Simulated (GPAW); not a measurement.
# TiP (P6_3/mmc) in GPAW: reference runs

Reference runs on TiP: the cell as given and a disturbed copy.

Program: GPAW 26.7.0. These are calculated values, not measurements. Logs are shortened: lines on timing, memory, paths and dates and some standing lists are left out, and cuts for length are marked. The log counts tension as positive stress, the text compression.

### Step 1. Starting point

The structure is hexagonal, space group P6_3/mmc (No. 194). Conventional cell: a = 4.234 Å, b = 4.234 Å, c = 4.871 Å, α = 90.00°, β = 90.00°, γ = 120.00°. Around Ti (site symmetry -6m2) lie 5 P at 2.44 Å. Around P (site symmetry -6m2) lie 5 Ti at 2.44 Å.

The cell comes from a database or a generator and needn't be the stable form of this composition.

### Step 2. Single point, PBEsol

Contents of run.py:

```python
from ase import Atoms
from ase.dft.bandgap import bandgap
from ase.io import write
from ase.units import Bohr, GPa
from gpaw import GPAW, PW, setup_paths
from gpaw.elf import elf_from_dft_calculation

setup_paths.insert(0, '.')

atoms = Atoms(['Ti', 'Ti', 'P', 'P'],
              cell=[[4.2339101657, 0.0, 0.0],
                    [-2.1169550828, 3.6666737608, 0.0],
                    [0.0, 0.0, 4.870924]],
              scaled_positions=[[0.3333333333, 0.6666666667, 0.25],
                                [0.6666666667, 0.3333333333, 0.75],
                                [0.6666666667, 0.3333333333, 0.25],
                                [0.3333333333, 0.6666666667, 0.75]],
              pbc=True)

calc = GPAW(mode=PW(600),
            xc='PBEsol',
            kpts={'size': (7, 7, 6), 'gamma': True},
            occupations={'name': 'fermi-dirac', 'width': 0.05},
            nbands=33,
            convergence={'density': 1e-05, 'energy': 1e-05},
            maxiter=150,
            txt='gpaw.txt')
atoms.calc = calc
energy = atoms.get_potential_energy()
forces = atoms.get_forces()
stress = atoms.get_stress()
calc.write('gs.gpw')
write('result.traj', atoms)
print(f'Energy: {energy:.6f} eV')
print('Forces (eV/A):')
print(forces.round(4))
print('Stress (GPa):', (stress / GPa).round(3))
print('Fermi level:', round(calc.get_fermi_level(), 4), 'eV')
print(f'Gap: {bandgap(calc)[0]:.4f} eV, direct: {bandgap(calc, direct=True)[0]:.4f} eV')

# fields on the real-space grid
write('density.cube', atoms, data=calc.get_pseudo_density() * Bohr**3)
write('potential.cube', atoms, data=calc.get_electrostatic_potential())
write('elf.cube', atoms, data=elf_from_dft_calculation(calc).data)
```

Potentials or basis: PAW data sets generated in the run's folder for this functional, pw.

Command:

```
gpaw-setup -f PBEsol P Ti
OMP_NUM_THREADS=1 python run.py
```

gpaw.txt:

```text
__  _  _
 | _ |_)|_||  |
 |__||  | ||/\| - 26.7.0

Input parameters:
  mode=PW(ecut=600.0),
  convergence={'density': 1e-05, 'energy': 1e-05},
  kpts=MonkhorstPack(size=(7, 7, 6), gamma=True),
  maxiter=150,
  nbands=33,
  occupations=Occupations(name='fermi-dirac', width=0.05),
  xc=XC(name='PBEsol')

Diagonalizing LCAO Hamiltonian
Converting LCAO to pw mode

        P   Ti

        Ti  P

Atoms  # Å, Bohr magnetons
|   | symbol |         x |        y |        z |    initial magnetic moments |
|---|--------|-----------|----------|----------|-----------------------------|
| 0 |     Ti | -0.000000 | 2.444449 | 1.217731 | ( 0.0000,  0.0000,  0.0000) |
| 1 |     Ti |  2.116955 | 1.222225 | 3.653193 | ( 0.0000,  0.0000,  0.0000) |
| 2 |      P |  2.116955 | 1.222225 | 1.217731 | ( 0.0000,  0.0000,  0.0000) |
| 3 |      P | -0.000000 | 2.444449 | 3.653193 | ( 0.0000,  0.0000,  0.0000) |

Unit cell  # Å
| periodic |         x |        y |        z |  lengths |     angles |
|----------|-----------|----------|----------|----------|------------|
|      yes |  4.233910 | 0.000000 | 0.000000 | 4.233910 |  90.000000 |
|      yes | -2.116955 | 3.666674 | 0.000000 | 4.233910 |  90.000000 |
|      yes |  0.000000 | 0.000000 | 4.870924 | 4.870924 | 120.000000 |

Number of symmetries: 12
Symmetry operations  # r_c * U_cc + t_c -> r_c
|    | kind |            matrix            |
|----|------|------------------------------|
|  0 |  σ   |  1, 1, 0,  0,-1, 0,  0, 0, 1 |
|  1 |  S6  |  1, 1, 0, -1, 0, 0,  0, 0,-1 |
|  2 |  E   |  1, 0, 0,  0, 1, 0,  0, 0, 1 |
|  3 |  C2  |  1, 0, 0, -1,-1, 0,  0, 0,-1 |
|  4 |  C2  |  0, 1, 0,  1, 0, 0,  0, 0,-1 |
|  5 |  C3  |  0, 1, 0, -1,-1, 0,  0, 0, 1 |
|  6 |  S6  |  0,-1, 0,  1, 1, 0,  0, 0,-1 |
|  7 |  σ   |  0,-1, 0, -1, 0, 0,  0, 0, 1 |
|  8 |  σ   | -1, 0, 0,  1, 1, 0,  0, 0, 1 |
|  9 |  i   | -1, 0, 0,  0,-1, 0,  0, 0,-1 |
| 10 |  C3  | -1,-1, 0,  1, 0, 0,  0, 0, 1 |
| 11 |  C2  | -1,-1, 0,  0, 1, 0,  0, 0,-1 |

BZ-sampling:
  Number of BZ points: 294
  Number of IBZ points: 40

  Monkhorst-Pack size: [7, 7, 6]
  Monkhorst-Pack shift: [0.0, 0.0, 0.08333333333333333]

K-points  # in reciprocal-cell coordinates
|     |                                coordinates |     weight |
|-----|--------------------------------------------|------------|
|   0 | (  0.00000000,   0.00000000,   0.00000000) | 0.00340136 |
|   1 | (  0.00000000,   0.00000000,   0.16666667) | 0.00680272 |
|   2 | (  0.00000000,   0.00000000,   0.33333333) | 0.00680272 |
|   3 | (  0.00000000,   0.00000000,   0.50000000) | 0.00340136 |
|   4 | (  0.14285714,   0.00000000,  -0.33333333) | 0.02040816 |
|   5 | (  0.14285714,   0.00000000,  -0.16666667) | 0.02040816 |
|   6 | (  0.14285714,   0.00000000,   0.00000000) | 0.02040816 |
|   7 | (  0.14285714,   0.00000000,   0.16666667) | 0.02040816 |
|   8 | (  0.14285714,   0.00000000,   0.33333333) | 0.02040816 |
|   9 | (  0.14285714,   0.00000000,   0.50000000) | 0.02040816 |
| ... |                                            |            |
|  39 | (  0.42857143,   0.42857143,   0.50000000) | 0.02040816 |

Plane wave coefficients: 2546
Cutoff: 600.0 eV

Spin-components: 1 (collinear spins)
Bands:           33
Projectors:      22
Spin-degeneracy: 2
Datatype:        complex128

Parallelization:
  kpt:    1
  domain: 1
  band:   1

Density:
  Valence electrons: 34.0
  Components: 1
  Grid points: [24 24 28]
  Charge: 0.0  # |e|

Potential:
  Grid points: [24 24 28]

species:
  Ti:
    name:    Titanium
    Z:       22.0
    valence: 12
    core:    10
    charge:  0.0  # [|e|]
    compensation charges:
      type: gauss
      rc: 0.38  # [Å]
      lmax: 2
    cutoffs:
      filter: 2.23  # [Å]
      core: 1.02  # [Å]
    projectors
    | kind |    occ | energy [eV] | rcut [Å] |
    |------|--------|-------------|----------|
    |   3s |  2.000 |     -62.441 |    1.270 |
    |   4s |  2.000 |      -4.477 |    1.270 |
    |   3p |  6.000 |     -38.776 |    1.058 |
    |   4p |  0.000 |      -1.449 |    1.058 |
    |   3d |  2.000 |      -4.275 |    1.058 |
    |    d |        |      22.937 |    1.058 |

    Using partial waves for Ti as LCAO basis

  P:
    name:    Phosphorus
    Z:       15.0
    valence: 5
    core:    10
    charge:  0.0  # [|e|]
    compensation charges:
      type: gauss
      rc: 0.30  # [Å]
      lmax: 2
    cutoffs:
      filter: 1.69  # [Å]
      core: 1.81  # [Å]
    projectors
    | kind |    occ | energy [eV] | rcut [Å] |
    |------|--------|-------------|----------|
    |   3s |  2.000 |     -13.916 |    0.953 |
    |   3p |  3.000 |      -5.479 |    0.953 |
    |    s |        |      13.296 |    0.953 |
    |    p |        |      21.732 |    0.953 |
    |    d |        |       0.000 |    0.953 |

    Using partial waves for P as LCAO basis

Reference energy: -64969.278781  # eV

eigensolver:
  PPCG
  Converge bands: occupied
  niter=2

density mixing:
  MSR1-Mixer
  Pratt-step length: 0.05
  Maximum mixing coefficient: 0.75
  Old densities: 10
  SVD Regularization: 0.005
  Good broyden scale: 1.0
  Trust region scale: 1.0
  Backstep threshold: 4.0
  History deletion threshold: 6.0
  Fourier metric: weight=20.0, sigma=0.015

occupation numbers:
  Fermi-Dirac:
    width: 0.0500  # eV

poisson solver:
  ecut: 4800.0  # eV

xc functional:
  name: PBEsol with 2 nearest neighbor stencil

convergence criteria:
- Maximum integral of absolute [dens]ity change: 1e-05 electrons / valence electron
- Maximum [total energy] change in last 3 cyles: 1e-05 eV / valence electron
- Maximum integral of absolute [eigenst]ate change: 4e-08 eV^2 / valence electron
maximum number of iterations: 150

SCF iterations
|iter     | |      energy | eigst |  dens |
|---------|-|-------------|-------|-------|
|iter:   1| |  -30.356093 | +0.38 |       |
|iter:   2| |  -30.132044 | -2.03 | -1.06 |
|iter:   3| |  -29.545457 | -1.45 | -1.12 |
|iter:   4| |  -29.529793 | -2.51 | -1.55 |
|iter:   5| |  -29.521011 | -2.96 | -1.82 |
|iter:   6| |  -29.521526 | -4.22 | -2.44 |
|iter:   7| |  -29.521532 | -5.39 | -3.16 |
|iter:   8| |  -29.521536c| -6.27 | -3.72 |
|iter:   9| |  -29.521536c| -8.01c| -4.67 |
|iter:  10| |  -29.521536c| -8.31c| -5.17c|

Converged in 10 steps
Energy contributions relative to reference atoms: (reference = -64969.278781)

Energy contributions:
  Kinetic:          26.175880
  Coulomb:         -26.226246
  Zero:             -0.057689
  External:          0.000000
  Xc:              -29.398808
  Entropy:          -0.029347
  Spinorbit:         0.000000
  ----------------------------
  Free energy:     -29.536210
  Extrapolated:    -29.521536

dipole moment: (0.000002, 0.000003, 0.000004)  # |e|*Ang

Fermi level: 6.882
Eigenvalues  # (at kpt = [0.000, 0.000, 0.000])
| band index |      eig [eV] | occ [0-2] |
|------------|---------------|-----------|
|          0 |       -50.119 |     2.000 |
|        ... |               |           |
|         10 |         2.769 |     2.000 |
|         11 |         3.452 |     2.000 |
|         12 |         3.452 |     2.000 |
|         13 |         4.069 |     2.000 |
|         14 |         4.069 |     2.000 |
|         15 |         6.316 |     2.000 |
[... 8 lines left out ...]
|         24 |        11.003 |     0.000 |
|         25 |        11.286 |     0.000 |
|        ... |               |           |
|         32 |        17.137 |     0.000 |

No gap
No difference between direct/indirect transitions

Forces  # eV/Ang
|        x |       y |        z |
|----------|---------|----------|
| -0.00000 | 0.00000 | -0.00002 |  # Ti   0
| -0.00000 | 0.00000 |  0.00002 |  # Ti   1
|  0.00000 | 0.00000 | -0.00002 |  # P    2
|  0.00000 | 0.00000 |  0.00002 |  # P    3

Stress tensor  # eV/Ang^3
|         x |         y |        z |
|-----------|-----------|----------|
|  0.019733 | -0.000000 | 0.000000 |
| -0.000000 |  0.019733 | 0.000000 |
|  0.000000 |  0.000000 | 0.025486 |

# Writing to gs.gpw (mode='')
```

Wall time 53 s (1 thread of Arm Neoverse V2, shared host); peak memory 0.23 GiB.

Results:

```yaml
Free_energy: -29.5362 eV
Pressure: -3.5 GPa
Band_gap_on_the_k_mesh: none (metal or under the smearing width)
```

Stress tensor (GPa, compression positive):
```
-3.16  0.00  0.00
 0.00 -3.16  0.00
 0.00  0.00 -4.08
```

Levels at points of the mesh, in eV from the Fermi level:
| k point | band 13 | band 14 | band 15 | band 16 | band 17 | band 18 | band 19 | band 20 | band 21 | band 22 |
| --- | --- | --- | --- | --- | --- | --- | --- | --- | --- | --- |
| (0.00, 0.00, 0.00) | -3.43 | -2.81 | -2.81 | -0.57 | -0.57 | -0.03 | 0.64 | 1.32 | 1.32 | 2.76 |
| (0.00, 0.00, 0.50) | -3.43 | -3.43 | -3.43 | -3.43 | 1.11 | 1.11 | 1.11 | 1.11 | 2.61 | 2.61 |

### Step 3. Single point, PBEsol (atoms moved at random, drawn with an rms of 0.05 Å)

Contents of run.py:

```python
from ase import Atoms
from ase.dft.bandgap import bandgap
from ase.io import write
from ase.units import GPa
from gpaw import GPAW, PW, setup_paths

setup_paths.insert(0, '.')

atoms = Atoms(['Ti', 'Ti', 'P', 'P'],
              cell=[[4.2339101657, 0.0, 0.0],
                    [-2.1169550828, 3.6666737608, 0.0],
                    [0.0, 0.0, 4.870924]],
              scaled_positions=[[0.336127, 0.66988, 0.234844],
                                [0.664543, 0.33241, 0.747279],
                                [0.672692, 0.343849, 0.253063],
                                [0.323752, 0.666261, 0.752411]],
              pbc=True)

calc = GPAW(mode=PW(600),
            xc='PBEsol',
            kpts={'size': (7, 7, 6), 'gamma': True},
            occupations={'name': 'fermi-dirac', 'width': 0.05},
            nbands=33,
            convergence={'density': 1e-05, 'energy': 1e-05},
            maxiter=150,
            txt='gpaw.txt')
atoms.calc = calc
energy = atoms.get_potential_energy()
forces = atoms.get_forces()
stress = atoms.get_stress()
calc.write('gs.gpw')
write('result.traj', atoms)
print(f'Energy: {energy:.6f} eV')
print('Forces (eV/A):')
print(forces.round(4))
print('Stress (GPa):', (stress / GPa).round(3))
print('Fermi level:', round(calc.get_fermi_level(), 4), 'eV')
print(f'Gap: {bandgap(calc)[0]:.4f} eV, direct: {bandgap(calc, direct=True)[0]:.4f} eV')
```

Potentials or basis: PAW data sets generated in the run's folder for this functional, pw.

Command:

```
gpaw-setup -f PBEsol P Ti
OMP_NUM_THREADS=1 python run.py
```

It took 3.5 min on 1 thread of Arm Neoverse V2, shared host; peak memory 0.43 GiB.

Results (log left out):

| Quantity | Value |
| --- | --- |
| Free energy | -29.4730 eV |
| Pressure | -3.1 GPa |
| Largest force | 1.075 eV/Å |
| Band gap on the k mesh | none (metal or under the smearing width) |

Forces in eV/Å, atoms in the order of the input:
```
Ti  -0.088  0.150  1.060
Ti  -0.208  0.078  0.501
P   -0.035 -0.276 -0.547
P    0.331  0.047 -1.015
```

Stress tensor (GPa, compression positive):
```
-2.46  0.76  0.06
 0.76 -3.73 -0.09
 0.06 -0.09 -3.15
```

Levels at points of the mesh, in eV from the Fermi level:
```
           k point  band 14  band 15  band 16  band 17  band 18  band 19  band 20  band 21
(0.00, 0.00, 0.00)    -2.87    -2.77    -0.57    -0.56    -0.13     0.75     1.31     1.34
(0.00, 0.00, 0.50)    -3.43    -3.42    -3.40     1.07     1.08     1.14     1.15     2.47
```
